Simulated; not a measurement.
# AlN: band edges up the ladder

The task, for AlN: read the levels at named points of the zone under several functionals.

The COD entry's cell or inner coordinates are ideal or old and differ from later refinements, so a difference from it is no clean test against experiment.

Computed with an electronic-structure code (DFT PBEsol, scalar-relativistic, plane waves, PAW, unless a step's input says otherwise).

That is the level of the relaxation; later steps name their own.

1 further run of the same task is left out (set aside as unsound or not needed).

**The experiment to reproduce.**

From “Self-assembly of well-separated AlN nanowires directly on sputtered metallic TiN films”, 2019, arxiv:1910.07391, for a bulk crystal of AlN at 10 K: band gap 6.034 eV (an exciton energy, a little under the gap).

The runs below are set against these values where they give the same quantity.

## (1) Starting point

It takes space group P6_3mc (No. 186, hexagonal). The conventional cell has a = 3.114 Å, b = 3.114 Å, c = 4.983 Å, α = 90.00°, β = 90.00°, γ = 120.00°. Al (site symmetry 3m) is surrounded by 4 N at 1.89 to 1.90 Å. Around N (site symmetry 3m) lie 4 Al at 1.89 to 1.90 Å.

As a file:

```cif
data_structure
_symmetry_space_group_name_H-M 'P6_3mc'
_symmetry_Int_Tables_number 186
_cell_length_a 3.1138
_cell_length_b 3.1138
_cell_length_c 4.9834
_cell_angle_alpha 90.000
_cell_angle_beta 90.000
_cell_angle_gamma 120.000
_cell_volume 41.84
loop_
_atom_site_label
_atom_site_type_symbol
_atom_site_symmetry_multiplicity
_atom_site_Wyckoff_symbol
_atom_site_fract_x
_atom_site_fract_y
_atom_site_fract_z
_atom_site_occupancy
Al1 Al 2 b 0.33333 0.66667 0.99900 1
N1 N 2 b 0.33333 0.66667 0.38100 1
```

It is the result of an earlier relaxation at this level (volume 10.46 Å³/atom; gap on the mesh: 4.09 eV).

## (2) Band edges over the whole zone

Input file input.yaml:

```yaml
crystal:
  lattice:
    - [3.113812663, 0.0, 0.0]
    - [-1.5569063315, 2.6966408688, 0.0]
    - [0.0, 0.0, 4.9833864622]
  atoms:
    - { symbol: Al, position: [0.3333333333, 0.6666666667, -0.0009968572] }
    - { symbol: Al, position: [0.6666666667, 0.3333333333, 0.4990031428] }
    - { symbol: "N", position: [0.3333333333, 0.6666666667, 0.3809968572] }
    - { symbol: "N", position: [0.6666666667, 0.3333333333, 0.8809968572] }
basis:
  ecutwfc: 420
kpoints:
  mp_grid: { grid: [9, 9, 6] }
  band_path: { path: [VBM, CBM], npoints: 2 }
hamiltonian:
  xc: pbesol
scf:
  occupations: { method: gaussian, width: 0.02 }
output:
  forces: true
  stress: true
  eigenvalues: true
```

Run with:

```
dft run input.yaml --threads 2 --pin off --max-ram 5120MiB --backend cpu --events-out ev --progress --plain --runs-dir out
```

Log (excerpt; [...] marks lines left out):

```text
Warning: RAYON_NUM_THREADS=2 ignored (pool sized by the plan → 2); use --threads N
[...]
Pseudopotentials: kind: paw
Pseudopotential: Al, paw, valence charge 3, recommended cutoff 420 eV (normal), Al.paw
Pseudopotential: N, paw, valence charge 5, recommended cutoff 420 eV (normal), N.paw
Functional definition: PBEsol
[...]
Crystal: 4 atoms, lattice volume = 41.845 Å³
Basis set: ecut = 420 eV, 809 PW (Γ), exchange–correlation on 48×48×72 points (8 copies of the dense FFT grid, shifted against one another)
Bands: 12, of which v1, the nominal top of the filled ones, is band 8 counted from 1 (7 counted from 0)
Symmetry: 12 space group operations
Space group: P63mc (ITA 186), of the structure as read, at distance tolerance 3.5e-5 Å
k-points: 48 of 486 (time reversal used)
[...]
SCF iter   1: F=—  HF=-1811.930610 eV  |F-HF|=—  |Δ(HF+E_count)|=         —  Δρ=1.04e-2  dr2=4.80e-2  ethr=1.77e-3  ⟨swp⟩=6.2  Hψ=3943  notcnv=0
[...]
SCF iter   6: F=-1811.916667 eV  HF=-1811.916667 eV  |F-HF|=1.14e-12  |Δ(HF+E_count)|=  3.27e-10  Δρ=1.64e-7  dr2=5.50e-12  ethr=1.55e-12  ⟨swp⟩=1.0  Hψ=1727  notcnv=0
[...]
NSCF: frozen V_eff on 28 k-points
NSCF: frozen V_eff on 28 k-points
NSCF: frozen V_eff on 28 k-points
NSCF: frozen V_eff on 28 k-points
NSCF: frozen V_eff on 2 k-points
NSCF: frozen V_eff on 3 k-points
NSCF: frozen V_eff on 3 k-points
NSCF: frozen V_eff on 3 k-points
NSCF: frozen V_eff on 3 k-points
NSCF: frozen V_eff on 3 k-points
NSCF: frozen V_eff on 3 k-points
SCF converged after 6 iterations
Free energy (F): -1811.916667 eV
[...]
E sigma→0 (E₀):  -1811.916667 eV
Fermi energy:    9.088593 eV
[...]
--- Forces (eV/Å), atoms counted from 1 ---
  atom   1  Al    -0.00000000     0.00000000     0.00002839
  atom   2  Al    -0.00000000    -0.00000000     0.00002839
  atom   3  N      0.00000000    -0.00000000    -0.00002798
  atom   4  N     -0.00000000     0.00000000    -0.00002798
[...]
--- Stress (GPa, compression-positive) ---
        0.003930       0.000000       0.000000
        0.000000       0.003930       0.000000
        0.000000       0.000000       0.009338
  P = ⅓ Tr σ = 0.0057 GPa (0.057 kbar)
--- Band table (eV; the first three rows and the last of 48) ---
  k-point 0: bands = ["-8.1120", "-5.9365", "0.9964", "6.1626", "6.1626", "6.8170", "6.8170", "7.0414", "11.1358", "13.5806", "17.5269", "18.0548"]
[...]
```

Wall time 3.1 s (2 threads of Intel Xeon Platinum 8488C (Sapphire Rapids), shared host); peak memory 0.37 GiB.

## (3) The run at PBEsol

Edit input.yaml of step 2 so:

```diff
@@ -14,3 +14,11 @@
   mp_grid: { grid: [9, 9, 6] }
-  band_path: { path: [VBM, CBM], npoints: 2 }
+  band_path:
+    path:
+      - [0.0, 0.0, 0.0]
+      - [0.5, 0.0, 0.0]
+      - [0.3333333333, 0.3333333333, 0.0]
+      - [0.0, 0.0, 0.5]
+      - [0.5, 0.0, 0.5]
+      - [0.3333333333, 0.3333333333, 0.5]
+    npoints: 1
 hamiltonian:
@@ -19,2 +27,3 @@
   occupations: { method: gaussian, width: 0.02 }
+  n_extra_bands: 5
 output:
@@ -23 +32,5 @@
   eigenvalues: true
+  write_density: true
+  write_potential: true
+  elf: true
+  volumetric_format: npy
```

Run with:

```
dft run input.yaml --threads 2 --pin off --max-ram 5120MiB --backend cpu --events-out ev --progress --plain --runs-dir out
```

Log (excerpt; [...] marks lines left out):

```text
Warning: RAYON_NUM_THREADS=2 ignored (pool sized by the plan → 2); use --threads N
scf.n_extra_bands = 5 over 8 filled bands (N_el = 16.0): the run solves 13 bands
[...]
[... 4 set-up lines as earlier in the session ...]
[...]
Crystal: 4 atoms, lattice volume = 41.845 Å³
Basis set: ecut = 420 eV, 809 PW (Γ), exchange–correlation on 48×48×72 points (8 copies of the dense FFT grid, shifted against one another)
Bands: 13, of which v1, the nominal top of the filled ones, is band 8 counted from 1 (7 counted from 0)
[... 2 set-up lines as earlier in the session ...]
k-points: 48 of 486 (time reversal used)
[...]
SCF iter   6: F=-1811.916667 eV  HF=-1811.916667 eV  |F-HF|=9.09e-13  |Δ(HF+E_count)|=  5.73e-10  Δρ=1.23e-7  dr2=3.02e-12  ethr=4.24e-12  ⟨swp⟩=3.9  Hψ=2727  notcnv=0
[...]
NSCF: frozen V_eff on 6 k-points
SCF converged after 6 iterations
Free energy (F): -1811.916667 eV
[...]
E sigma→0 (E₀):  -1811.916667 eV
Fermi energy:    9.088593 eV
[...]
--- Forces (eV/Å), atoms counted from 1 ---
  atom   1  Al    -0.00000000     0.00000000     0.00002937
  atom   2  Al     0.00000000    -0.00000000     0.00002937
  atom   3  N      0.00000000    -0.00000000    -0.00003081
  atom   4  N     -0.00000000     0.00000000    -0.00003081
[...]
--- Stress (GPa, compression-positive) ---
        0.003934       0.000000       0.000000
        0.000000       0.003934       0.000000
        0.000000       0.000000       0.009320
  P = ⅓ Tr σ = 0.0057 GPa (0.057 kbar)
--- Band table (eV; the first three rows and the last of 48) ---
  k-point 0: bands = ["-8.1120", "-5.9365", "0.9964", "6.1626", "6.1626", "6.8170", "6.8170", "7.0414", "11.1358", "13.5806", "17.5269", "18.0548", "18.0548"]
[...]
```

Wall time 1.5 s (2 threads of Intel Xeon Platinum 8488C (Sapphire Rapids), shared host); peak memory 0.38 GiB.

Levels at named points, in eV from the top of the last band filled by count:

```tsv
point	band 6	band 7	band 8	band 9	band 10	band 11
Γ	-0.22	-0.22	0.00	4.09	6.54	10.49
M	-2.11	-1.80	-0.70	5.67	5.67	8.06
K	-2.48	-2.41	-2.41	4.89	8.21	9.54
A	-0.56	-0.56	-0.56	6.35	6.35	10.20
L	-1.49	-1.38	-1.38	5.17	5.17	9.12
H	-3.91	-0.80	-0.80	7.28	7.28	7.70
```

## (4) Levels with r2SCAN

Edit input.yaml of step 3 so:

```diff
@@ -11,3 +11,3 @@
 basis:
-  ecutwfc: 420
+  ecutwfc: 500
 kpoints:
@@ -24,3 +24,3 @@
 hamiltonian:
-  xc: pbesol
+  xc: r2scan
 scf:
@@ -32,5 +32 @@
   eigenvalues: true
-  write_density: true
-  write_potential: true
-  elf: true
-  volumetric_format: npy
```

Run with:

```
dft run input.yaml --threads 2 --pin off --max-ram 5120MiB --backend cpu --events-out ev --progress --plain --runs-dir out
```

Log:

```text
Warning: RAYON_NUM_THREADS=2 ignored (pool sized by the plan → 2); use --threads N
scf.n_extra_bands = 5 over 8 filled bands (N_el = 16.0): the run solves 13 bands
Engine: dft, x86_64-unknown-linux-gnu
[... 1 set-up line as earlier in the session ...]
Pseudopotential: Al, paw, valence charge 3, recommended cutoff 500 eV (meta_gga), Al.paw
Pseudopotential: N, paw, valence charge 5, recommended cutoff 500 eV (meta_gga), N.paw
Functional definition: r2SCAN
  parameter k0 = 0.174
  parameter k1 = 0.065
  parameter a1 = 4.9479
  exchange = r2scan_x(k0 = k0, k1 = k1, a1 = a1)
  correlation = r2scan_c
Crystal: 4 atoms, lattice volume = 41.845 Å³
Basis set: ecut = 500 eV, 1087 PW (Γ), exchange–correlation on 96×96×160 points (64 copies of the dense FFT grid, shifted against one another)
Bands: 13, of which v1, the nominal top of the filled ones, is band 8 counted from 1 (7 counted from 0)
[... 2 set-up lines as earlier in the session ...]
k-points: 48 of 486 (time reversal used)
Non-local potential: Al, projectors of the file, l = 0: 2, l = 1: 2, l = 2: 1
Non-local potential: N, projectors of the file, l = 0: 2, l = 1: 2, l = 2: 1
PAW form: soft (Blöchl's): semilocal exchange-correlation on the pseudo side does not see the compensation charge
PAW frozen core: Al, regenerated for the run's functional (the file was generated under x = pbe(κ = 0.804, μ = 0.2195149727645171), c = pbe(β = 0.06672455060314922))
PAW frozen core: N, regenerated for the run's functional (the file was generated under x = pbe(κ = 0.804, μ = 0.2195149727645171), c = pbe(β = 0.06672455060314922))
PAW one-centre angular grid: Al, 302 points (default); XC on 160 Gauss nodes
PAW one-centre angular grid: N, 302 points (default); XC on 160 Gauss nodes
Initial density: superposition of atomic densities (neutral atoms: chi_scale 0, normalization atom), corrected by the library's trained network
Initial wavefunctions: pseudopotential atomic-orbital guess
Functional: x = r2scan, c = r2scan; τ floored in thin density (d = 2e-4 eV/Å³)
SCF iter   1: F=—  HF=-1856.828436 eV  |F-HF|=—  |Δ(HF+E_count)|=         —  Δρ=6.55e-3  dr2=1.77e-2  dr2_τ=3.09e-1  ethr=1.77e-3  ⟨swp⟩=6.3  Hψ=4255  notcnv=0
preconditioner: auto → none  [insulator: Δε(μ)=4.723 eV  Ē_g=14.879 eV  σ=0.020 eV  W_gap=1.00  n_scr=2 (ndim 8)  ℏωp=23.0 eV  f_vac=0.000  D(μ)=0.00/eV (n_scr^D=0)  ε∞_Penn≈3.4]
SCF iter   2: F=—  HF=-1856.969806 eV  |F-HF|=—  |Δ(HF+E_count)|=   1.41e-1  Δρ=4.50e-3  dr2=3.82e-3  dr2_τ=2.95e-4  ethr=1.11e-4  ⟨swp⟩=3.0  Hψ=1752  notcnv=0  defer=48
SCF iter   3: F=—  HF=-1856.969477 eV  |F-HF|=—  |Δ(HF+E_count)|=   3.30e-4  Δρ=6.85e-4  dr2=1.46e-4  dr2_τ=6.11e-5  ethr=2.39e-5  ⟨swp⟩=2.0  Hψ=768  notcnv=0  defer=48
SCF iter   4: F=—  HF=-1856.969463 eV  |F-HF|=—  |Δ(HF+E_count)|=   1.40e-5  Δρ=1.92e-4  dr2=1.64e-5  dr2_τ=9.57e-7  ethr=9.13e-7  ⟨swp⟩=2.1  Hψ=900  notcnv=0  defer=48
SCF iter   5: F=—  HF=-1856.969458 eV  |F-HF|=—  |Δ(HF+E_count)|=   4.37e-6  Δρ=4.44e-5  dr2=9.70e-7  dr2_τ=1.03e-7  ethr=1.02e-7  ⟨swp⟩=2.0  Hψ=936  notcnv=0  defer=48
SCF iter   6: F=—  HF=-1856.969459 eV  |F-HF|=—  |Δ(HF+E_count)|=   3.53e-8  Δρ=2.08e-5  dr2=2.15e-7  dr2_τ=4.12e-9  ethr=6.25e-10  ⟨swp⟩=8.2  Hψ=3518  notcnv=0
SCF iter   7: F=-1856.969458 eV  HF=-1856.969458 eV  |F-HF|=9.12e-9  |Δ(HF+E_count)|=   1.99e-8  Δρ=5.89e-6  dr2=1.72e-8  dr2_τ=3.99e-10  ethr=6.25e-10  ⟨swp⟩=4.0  Hψ=1864  notcnv=0
SCF 1 converged in 7 iterations: F = -1856.969458 eV  dr2 = 1.72e-8
NSCF: frozen V_eff on 6 k-points
SCF converged after 7 iterations
Free energy (F): -1856.969458 eV
Harris-Foulkes:  -1856.969458 eV  (|F-HF|=9.12e-9)
Internal energy: -1856.969458 eV  (E = F + TS)
E sigma→0 (E₀):  -1856.969458 eV
Fermi energy:    9.290756 eV
--- Per-component energies (eV) ---
  E_band       = 22.397061
  E_kinetic    = 320.862396
  E_local      = -449.710560  (includes V_loc(G=0)·N_el)
  E_nonlocal   = 108.407879
  E_hartree    = 157.649723
  E_xc         = -197.672508
  E_vxc        = -238.290481  (∫ρ·V_xc dr)
  E_paw        = -1204.854600  (= ΣΔE_a)
  E_vpaw       = -46.968941  (= ΣTr[D̂ρ^β])
  E_aug_tail   = 0.000039  (compensation charges beyond the density's cutoff)
  E_vtau       = 12.800225  (kinetic-family band-sum trace: ∫τ·v_τ [+ j·A + Jᵃ·Aᵃ] dr)
  E_ewald      = -591.472482
  E_core_change = -0.179345  (= ΣΔE_core)
  E_smearing   = -0.000000  (= −TS)
  E_closure    = -0.000000  (closes the sum)
  Σ components = -1856.969458   (vs F -1856.969458, Δ=0.00e0)
--- Forces (eV/Å), atoms counted from 1 ---
  atom   1  Al     0.00000000     0.00000000     0.01180028
  atom   2  Al    -0.00000000    -0.00000000     0.01180028
  atom   3  N      0.00000000    -0.00000000    -0.01195927
  atom   4  N     -0.00000000     0.00000000    -0.01195927
  max |Σ_I F_I| component: 3.18e-4 eV/Å
--- Stress (GPa, compression-positive) ---
       -1.296174       0.000000       0.000000
        0.000000      -1.296174       0.000000
        0.000000       0.000000      -0.928371
  P = ⅓ Tr σ = -1.1736 GPa (-11.736 kbar)
--- Band table (eV; the first three rows and the last of 48) ---
  k-point 0: bands = ["-9.0782", "-6.9756", "0.8322", "5.9791", "5.9791", "6.6443", "6.6443", "6.8811", "11.7004", "14.3350", "18.4344", "18.8679", "18.8679"]
  k-point 1: bands = ["-8.9719", "-7.1726", "1.1993", "6.0213", "6.0213", "6.2831", "6.5973", "6.5973", "12.1954", "14.3946", "18.2503", "18.8288", "18.8288"]
  k-point 2: bands = ["-8.6645", "-7.6482", "2.1741", "4.9767", "6.1382", "6.1382", "6.4707", "6.4707", "13.1816", "14.4251", "17.9638", "18.8724", "18.8724"]
  k-point 47: bands = ["-6.5944", "-6.5944", "2.0131", "2.0131", "2.9690", "2.9690", "6.0653", "6.0653", "15.0082", "15.0082", "15.4831", "15.4831", "19.8775"]
```

Run time: 2.6 s. Hardware: 2 threads of Intel Xeon Platinum 8488C (Sapphire Rapids), shared host; peak memory 0.49 GiB.

Levels at named points, in eV from the top of the last band filled by count:

```tsv
point	band 6	band 7	band 8	band 9	band 10	band 11
Γ	-0.24	-0.24	0.00	4.82	7.45	11.55
M	-2.15	-1.77	-0.72	6.44	6.53	8.97
K	-2.52	-2.41	-2.41	5.69	9.11	10.52
A	-0.58	-0.58	-0.58	7.17	7.17	11.27
L	-1.51	-1.39	-1.39	5.97	5.97	10.11
H	-3.91	-0.82	-0.82	8.13	8.13	8.60
```

## (5) All levels side by side

```tsv
level	k mesh	gap (eV)	least direct gap (eV)	top at	bottom at	CPU time (s)
PBEsol	9×9×6	4.09	4.09	Γ	Γ	2.7
r2SCAN	9×9×6	4.82	4.82	Γ	Γ	5
```

Gaps are by band count over the mesh and the named points; a gap of 0 means that the bands overlap or touch.

## (6) Results

```
   quantity            value
gap, PBEsol  4.09 eV, direct
gap, r2SCAN  4.82 eV, direct
```

In words: The gap runs from 4.09 eV (PBEsol) to 4.82 eV (r2SCAN). Measured gap of AlN: 6.034 eV (an exciton energy, a little under the gap; 10 K; quoted in “Self-assembly of well-separated AlN nanowires directly on sputtered metallic TiN films”, 2019, arxiv:1910.07391). This calculation gives 4.82 eV (-1.21 eV). 2 values of this kind are on record (6.034 to 6.0343 eV); this one was drawn at random. That is r2SCAN, the nearest rung, at the geometry relaxed with PBEsol, without temperature or excitons.

The gaps are Kohn-Sham values of a semilocal functional, not quasiparticle or optical gaps. Such gaps usually fall short of the measured ones.
